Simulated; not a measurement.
# SiRu (Pm-3m): a series of runs

One crystal, SiRu, is run at these levels: PBE; tasks: single point, relaxation of cell and atoms.

All numbers are computed with an electronic-structure code; they aren't measurements. Logs are shortened: lines on timing, memory, paths and dates and some standing lists are left out, and cuts for length are marked.

### 1 The crystal as given

It takes space group Pm-3m (No. 221, cubic). The conventional cell has a = 2.916 Å, b = 2.916 Å, c = 2.916 Å, α = 90.00°, β = 90.00°, γ = 90.00°. Around Ru (site symmetry m-3m) lie 8 Si at 2.53 Å. Si (site symmetry m-3m) is surrounded by 8 Ru at 2.53 Å.

The cell comes from a database or a generator and needn't be the stable form of this composition.

### 2 Single point, PBE

File input.yaml:

```yaml
crystal:
  lattice:
    - [2.91612407, 0.0, 0.0]
    - [0.0, 2.91612407, 0.0]
    - [0.0, 0.0, 2.91612407]
  atoms:
    - { symbol: Ru, position: [0.0, 0.0, 0.0] }
    - { symbol: Si, position: [0.5, 0.5, 0.5] }
hamiltonian:
  xc: pbe
  pseudopotentials: { kind: paw }
kpoints:
  mp_grid: { grid: [9, 9, 9] }
scf:
  occupations: { method: gaussian, width: 0.011 }
output:
  forces: true
  stress: true
  eigenvalues: true
  write_density: true
  write_potential: true
  elf: true
  volumetric_format: npy
```

Potentials or basis: built-in PAW.

Command:

```bash
$ dft run input.yaml --threads 2 --pin off --max-ram 5632MiB --backend cpu --events-out ev --progress --plain --runs-dir out
```

Log:

```text
Warning: RAYON_NUM_THREADS=2 ignored (pool sized by the plan → 2); use --threads N
Engine: dft, x86_64-unknown-linux-gnu
Pseudopotentials: kind: paw
Pseudopotential: Ru, paw, valence charge 16, recommended cutoff 420 eV (normal), Ru.paw
Pseudopotential: Si, paw, valence charge 4, recommended cutoff 420 eV (normal), Si.paw
Functional definition: PBE
  parameter kappa = 0.804
  parameter beta = 0.06672455060314922
  exchange = pbe_x(kappa = kappa, mu = beta*pi^2/3)
  correlation = pbe_c(beta = beta)
Crystal: 2 atoms, lattice volume = 24.798 Å³
Basis set: ecut = 420 eV, 461 PW (Γ), exchange–correlation on 40×40×40 points (8 copies of the dense FFT grid, shifted against one another)
Bands: 14, of which v1, the nominal top of the filled ones, is band 10 counted from 1 (9 counted from 0)
Symmetry: 48 space group operations
Space group: Pm-3m (ITA 221), of the structure as read, at distance tolerance 2.9e-5 Å
k-points: 35 of 729
Non-local potential: Ru, projectors of the file, l = 0: 3, l = 1: 2, l = 2: 2, l = 3: 1
Non-local potential: Si, projectors of the file, l = 0: 2, l = 1: 2, l = 2: 2
PAW form: soft (Blöchl's): semilocal exchange-correlation on the pseudo side does not see the compensation charge
PAW one-centre angular grid: Ru, 590 points (default); XC on 64 Gauss nodes
PAW one-centre angular grid: Si, 110 points (default); XC on 64 Gauss nodes
Initial density: superposition of atomic densities (neutral atoms: chi_scale 0, normalization atom), corrected by the library's trained network
Initial wavefunctions: pseudopotential atomic-orbital guess
Functional: x = pbe(κ = 0.804, μ = 0.2195149727645171), c = pbe(β = 0.06672455060314922)
SCF iter   1: F=—  HF=-6515.738254 eV  |F-HF|=—  |Δ(HF+E_count)|=         —  Δρ=6.71e-3  dr2=1.29e-2  ethr=1.77e-3  ⟨swp⟩=5.5  Hψ=2763  notcnv=0
preconditioner: auto → none  [insulator: Δε(μ)=0.201 eV  Ē_g=9.019 eV  σ=0.011 eV  W_gap=0.67  n_scr=6 (ndim 8)  ℏωp=25.8 eV  f_vac=0.000  D(μ)=3.08/eV (n_scr^D=32)  ε∞_Penn≈9.2]
SCF iter   2: F=—  HF=-6515.735010 eV  |F-HF|=—  |Δ(HF+E_count)|=   3.24e-3  Δρ=2.45e-3  dr2=1.27e-3  ethr=6.45e-5  ⟨swp⟩=2.0  Hψ=1132  notcnv=0  defer=1
SCF iter   3: F=—  HF=-6515.734560 eV  |F-HF|=—  |Δ(HF+E_count)|=   4.50e-4  Δρ=5.05e-4  dr2=4.22e-5  ethr=6.35e-6  ⟨swp⟩=2.2  Hψ=775  notcnv=0  defer=1
SCF iter   4: F=—  HF=-6515.734582 eV  |F-HF|=—  |Δ(HF+E_count)|=   2.22e-5  Δρ=4.90e-5  dr2=1.60e-7  ethr=2.11e-7  ⟨swp⟩=2.2  Hψ=647  notcnv=0  defer=1
iter 5 did not close the SCF: its close was put off for the readings that it lacked (scf_convergence_deferred on its scf_iter line)
SCF iter   5: F=-6515.734583 eV  HF=-6515.734583 eV  |F-HF|=5.58e-10  |Δ(HF+E_count)|=   1.65e-7  Δρ=5.45e-6  dr2=2.15e-9  ethr=8.00e-10  ⟨swp⟩=2.3  Hψ=804  notcnv=0  defer=1
SCF iter   6: F=-6515.734583 eV  HF=-6515.734583 eV  |F-HF|=3.37e-11  |Δ(HF+E_count)|=   1.09e-9  Δρ=5.70e-7  dr2=4.28e-11  ethr=1.07e-11  ⟨swp⟩=4.3  Hψ=2537  notcnv=0
SCF 1 converged in 6 iterations: F = -6515.734583 eV  dr2 = 4.28e-11
SCF converged after 6 iterations
Free energy (F): -6515.734583 eV
Harris-Foulkes:  -6515.734583 eV  (|F-HF|=3.37e-11)
Internal energy: -6515.734396 eV  (E = F + TS)
E sigma→0 (E₀):  -6515.734489 eV
Entropy (-TS):   -0.000186 eV (-0.093 meV/atom)
Fermi energy:    19.665115 eV
--- Per-component energies (eV) ---
  E_band       = -66.443834
  E_kinetic    = 563.444269
  E_local      = -1648.348820  (includes V_loc(G=0)·N_el)
  E_nonlocal   = 368.395954
  E_hartree    = 582.871609
  E_xc         = -249.184707
  E_vxc        = -290.682989  (∫ρ·V_xc dr)
  E_paw        = -3974.063129  (= ΣΔE_a)
  E_vpaw       = -224.994978  (= ΣTr[D̂ρ^β])
  E_aug_tail   = -0.000213  (compensation charges beyond the density's cutoff)
  E_ewald      = -2158.849359
  E_smearing   = -0.000186  (= −TS)
  E_closure    = 0.000000  (closes the sum)
  Σ components = -6515.734583   (vs F -6515.734583, Δ=0.00e0)
--- Forces (eV/Å), atoms counted from 1 ---
  atom   1  Ru    -0.00000000    -0.00000000    -0.00000000
  atom   2  Si     0.00000000     0.00000000    -0.00000000
  max |Σ_I F_I| component: 5.75e-31 eV/Å
--- Stress (GPa, compression-positive) ---
        5.735184       0.000000       0.000000
        0.000000       5.735184       0.000000
        0.000000       0.000000       5.735184
  P = ⅓ Tr σ = 5.7352 GPa (57.352 kbar)
--- Band table (eV; the first three rows and the last of 35) ---
  k-point 0: bands = ["-53.2901", "-23.2246", "-23.2246", "-23.2246", "6.4365", "14.4877", "14.4877", "18.7218", "18.7218", "18.7218", "22.2855", "22.2855", "22.2855", "29.0393"]
  k-point 1: bands = ["-53.2874", "-23.2581", "-23.2217", "-23.2217", "6.6767", "14.4967", "14.5861", "18.2534", "18.2534", "18.7594", "21.4995", "22.9279", "22.9279", "28.4582"]
  k-point 2: bands = ["-53.2808", "-23.3423", "-23.2142", "-23.2142", "7.3737", "14.2332", "14.8519", "17.4126", "17.4126", "18.8565", "20.4318", "24.3090", "24.3090", "27.1824"]
  k-point 34: bands = ["-53.2259", "-23.4287", "-23.4278", "-23.4278", "12.1719", "12.6406", "12.6406", "17.0537", "19.8545", "19.8545", "21.2831", "22.8390", "22.8390", "26.3434"]
```

rho_z.tsv:

```text
# z_ang	rho[e/angstrom^3]
# format = dft-planar-average/11
# lattice	2.916124070	0.000000000	0.000000000
# lattice	0.000000000	2.916124070	0.000000000
# lattice	0.000000000	0.000000000	2.916124070
# sites	2
# site	44	0.000000000	0.000000000	0.000000000
# site	14	1.458062035	1.458062035	1.458062035
0.000000	1.689041e0
0.145806	1.630299e0
0.291612	1.440447e0
0.437419	1.138870e0
0.583225	8.209819e-1
0.729031	5.801857e-1
[... 12 lines left out ...]
2.624512	1.440447e0
2.770318	1.630299e0
```

v_z.tsv:

```text
# z_ang	v_es[eV]	v_tot[eV]
# format = dft-planar-average/11
# xc	pbe
# density_cutoff_ev	1680
# datasets	Ru=:simpson_from_first_knot:soft	Si=:simpson_from_first_knot:soft
# lattice	2.916124070	0.000000000	0.000000000
# lattice	0.000000000	2.916124070	0.000000000
# lattice	0.000000000	0.000000000	2.916124070
# sites	2
# site	44	0.000000000	0.000000000	0.000000000
# site	14	1.458062035	1.458062035	1.458062035
0.000000	-1.902459e0	-1.669196e1
0.145806	-1.012060e0	-1.573429e1
0.291612	1.399609e0	-1.310033e1
0.437419	4.663611e0	-9.402967e0
0.583225	7.950625e0	-5.496490e0
0.729031	1.013142e1	-2.578881e0
[... 12 lines left out ...]
2.624512	1.399609e0	-1.310033e1
2.770318	-1.012060e0	-1.573429e1
```

It took 0.81 s on 2 threads of Intel Xeon Platinum 8259CL at 2.50GHz (Skylake/Cascade Lake), shared host; peak memory 0.34 GiB.

What came out:

```
Free energy            : -6515.7346 eV
Pressure               : 5.7 GPa
Band gap on the k mesh : none (metal or under the smearing width)
```

### 3 Relaxation of cell and atoms, PBE

input.yaml: that of step 2 with these lines changed.

```diff
@@ -14,3 +14,3 @@
 scf:
-  occupations: { method: gaussian, width: 0.011 }
+  occupations: { method: fermi_dirac, width: 0.05 }
 output:
@@ -19,5 +19,5 @@
   eigenvalues: true
-  write_density: true
-  write_potential: true
-  elf: true
-  volumetric_format: npy
+relax:
+  f_tol: 0.01
+  max_steps: 40
+  cell: { stress_tol: 0.05 }
```

Potentials or basis: built-in PAW.

Command:

```bash
$ dft run input.yaml --threads 2 --pin off --max-ram 5632MiB --backend cpu --events-out ev --progress --plain --runs-dir out
```

Run time: 2.5 s. Hardware: 2 threads of Intel Xeon Platinum 8259CL at 2.50GHz (Skylake/Cascade Lake), shared host; peak memory 0.36 GiB.

It converged, with:

```yaml
Free_energy: -6515.7460 eV
Relaxed_volume: 12.67 Å³/atom
Relaxed_cell: a = 2.937 Å, b = 2.937 Å, c = 2.937 Å, α = 90.00°, β = 90.00°, γ = 90.00°
Space_group_after_relaxing_to_0.05_Å: Pm-3m (No. 221)
Energy_gained_by_relaxing: 4.7 meV/atom
Ionic_steps: 4
Pressure_after_relaxing: 0.0 GPa
Band_gap_on_the_k_mesh: none (metal or under the smearing width)
```

Step by step:
```
step  energy change (eV)  largest force (eV/Å)  volume (Å³)
   1              0.0000                0.0000        24.80
   2             -0.0089                0.0000        25.41
   3             -0.0091                0.0000        25.33
   4             -0.0093                0.0000        25.33
```

Final structure:
```
CELL_PARAMETERS angstrom
2.93686 0.00000 0.00000
0.00000 2.93686 0.00000
0.00000 0.00000 2.93686
ATOMIC_POSITIONS crystal
Ru 0.00000 0.00000 0.00000
Si 0.50000 0.50000 0.50000
```

Levels at points of the mesh, in eV from the Fermi level:
```
           k point  band 8  band 9  band 10  band 11  band 12  band 13
(0.00, 0.00, 0.00)   -0.95   -0.95    -0.95     2.54     2.54     2.54
```

Caveat: the plane-wave basis is chosen anew once the cell has moved, so the energies of steps on either side of that aren't comparable.
